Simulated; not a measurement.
Crystal: InTe.

```
CELL_PARAMETERS angstrom
0.00000 3.08000 3.08000
3.08000 0.00000 3.08000
3.08000 3.08000 0.00000
ATOMIC_POSITIONS crystal
Te 0.50000 0.50000 0.50000
In 0.00000 0.00000 0.00000
```

Base run:

- Program: an electronic-structure code
- Functional: LDA
- Potentials or basis: built-in PAW
- Cutoff: 420 eV (not typed: the program's choice for these potentials)
- k mesh: 8 × 8 × 8
- Occupations: fermi-dirac, width 0.05 eV
- Spin: no spin polarisation

Its results: band gap on the k mesh none (metal or under the smearing width); pressure -1.3 GPa.

Task: After a change of settings the same cell gave: band gap on the k mesh none (metal or under the smearing width); pressure 3.0 GPa. Which change was it?
A. functional from LDA to PBEsol
B. k mesh from 8 × 8 × 8 to 6 × 6 × 6; spin from no spin polarisation to spin-orbit coupling, no magnetisation; potential files from those of the base run to others of the same set
C. functional from LDA to PBE

Result: C.

PBE binds less tightly than LDA, so the same cell stands under more pressure.

Caveats: spin-orbit coupling is left out, which moves the levels of the heavy elements; the PAW data sets come from PBE, with cores solved anew for the run's functional, which leaves a small shift of forces and pressure (some runs).

Wall time of the runs with 2 atoms in the input: PBE single point, 1.3 s; PBE band structure, 2.6 s; PBEsol band structure, 2.7 s; LDA band structure, 3.6 s; LDA band structure with spin-orbit coupling, 21 s. They ran on 2 threads of Arm Neoverse V1. The times give a sense of scale, and aren't a controlled comparison. The hosts were shared, so the times are rough. The program was a development build.
